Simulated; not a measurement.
**Ga2S3: further runs on the relaxed cell**

The task here is to estimate one member of a computed series from the others.

Program: an electronic-structure code. Level of theory: DFT LDA, scalar-relativistic, plane waves, PAW. These are calculated values, not measurements.

1 further run of the same task is left out (set aside as unsound or not needed).

### The starting structure

It takes space group Cc (No. 9, monoclinic). Conventional cell: a = 10.929 Å, b = 6.293 Å, c = 6.935 Å, α = 90.00°, β = 121.04°, γ = 90.00°. Ga (site symmetry 1) is surrounded by 4 S at 2.19 to 2.31 Å. S (site symmetry 1) is surrounded by 2 Ga at 2.19 Å. S (site symmetry 1) is surrounded by 3 Ga at 2.29 to 2.31 Å.

As a file:

```
Ga S
1.0
     5.46445   -3.14664    0.00016
     5.46445    3.14664    0.00016
    -3.57548    0.00000    5.94190
Ga S
4 6
Direct
  0.63758 0.44514 0.12413
  0.44514 0.63758 0.62413
  0.26874 0.13187 0.11608
  0.13187 0.26874 0.61608
  0.90772 0.07456 0.98052
  0.07456 0.90772 0.48052
  0.43978 0.23696 0.50273
  0.23696 0.43978 0.00273
  0.59768 0.75855 0.00935
  0.75855 0.59768 0.50935
```

It is the result of an earlier relaxation at this level (volume 20.43 Å³/atom; gap on the mesh: 1.76 eV).

The first run:

input.yaml reads:

```yaml
crystal:
  lattice:
    - [5.4644472712, -3.1466356668, 0.0001558781]
    - [5.4644472712, 3.1466356668, 0.0001558781]
    - [-3.5754825449, 0.0, 5.9419038207]
  atoms:
    - { symbol: Ga, position: [0.6375830177, 0.4451382247, 0.1241277531] }
    - { symbol: Ga, position: [0.4451382247, 0.6375830177, 0.6241277531] }
    - { symbol: Ga, position: [0.2687385976, 0.1318723626, 0.1160817018] }
    - { symbol: Ga, position: [0.1318723626, 0.2687385976, 0.6160817018] }
    - { symbol: S, position: [0.9077166616, 0.0745644451, 0.9805215334] }
    - { symbol: S, position: [0.0745644451, 0.9077166616, 0.4805215334] }
    - { symbol: S, position: [0.4397815082, 0.2369599535, 0.5027329521] }
    - { symbol: S, position: [0.2369599535, 0.4397815082, 1.0027329521] }
    - { symbol: S, position: [0.5976775471, 0.758547682, 0.0093460596] }
    - { symbol: S, position: [0.758547682, 0.5976775471, 0.5093460596] }
basis:
  ecutwfc: 420
kpoints:
  mp_grid: { grid: [6, 6, 6] }
  band_path:
    path:
      - [[0.0, 0.0, 0.0], [-0.36290983, 0.36290983, 0.0]]
      - [[-0.63709017, -0.36290983, 0.0], [-0.5, -0.5, 0.0], [0.0, 0.0, 0.0], [-0.5, -0.5, 0.5], [-0.72883141, -0.27116859, 0.5]]
      - [[-0.27116859, 0.27116859, 0.5], [0.0, 0.0, 0.5], [0.0, 0.0, 0.0]]
      - [[-0.5, 0.0, 0.5], [0.0, 0.0, 0.0], [-0.5, 0.0, 0.0]]
    npoints: 14
hamiltonian:
  xc: lda
scf:
  occupations: { method: gaussian, width: 0.02 }
  n_extra_bands: 25
output:
  forces: true
  stress: true
  eigenvalues: true
  populations: true
  dos: { projected: true, de: 0.02, nscf_kmesh: { grid: [9, 9, 9] } }
  bader: true
```

Command:

```
dft run input.yaml --threads 2 --pin off --max-ram 5120MiB --backend cpu --events-out ev --progress --plain --runs-dir out
```

Among the steps run: Static run: bands, density of states and charges; Seeking the band edges over the whole zone; Eigenvalues a small step from each edge; The cell scaled to 0.97 of its volume; The cell scaled to 1.03 of its volume; The cell scaled to 0.94 of its volume; The cell scaled to 1.06 of its volume.

One of the session's tables, all rows but one given; the rest of the session is left out.

It belongs to the step «Energy against volume». 

| volume (Å³/atom) | energy above the lowest point (meV/atom) | pressure (GPa) | gap on the mesh (eV) |
| --- | --- | --- | --- |
| 19.208 | 10.7 | 3.01 | 1.88 |
| 19.821 | 2.5 | 1.34 | 1.82 |
| 20.434 | 0.0 | -0.01 | 1.76 |
| 21.047 | ? | ? | ? |
| 21.660 | 7.9 | -1.90 | 1.69 |

Estimate the missing values for volume (Å³/atom) = 21.047.

Worked estimate for «energy above the lowest point (meV/atom)». A straight line through the neighbours (20.434, 0.0) and (21.660, 7.9) gives 0.0 + (7.9 − 0.0) × (21.047 − 20.434) / (21.660 − 20.434) = 3.9; a parabola fitted to 3 rows on both sides gives 1.8.

The run gave: energy above the lowest point (meV/atom): 2.1; pressure (GPa): -1.07; gap on the mesh (eV): 1.72. In «energy above the lowest point (meV/atom)» the line misses by +1.8 and the parabola by -0.3.

Cost: 8 of the runs behind this (inputs of 10 atoms) took 15 s to 3.3 min of wall time each (median 81 s), on 2 threads of AMD EPYC 9R45 (Zen 5) or Arm Neoverse V2. Among them: LDA fixed-volume relaxation (4 runs), 62 to 94 s each; LDA single point, 2 min; LDA cell relaxation, 3.3 min. The times give a sense of scale, and aren't a controlled comparison. The hosts were shared, so the times are rough. The program was a development build.
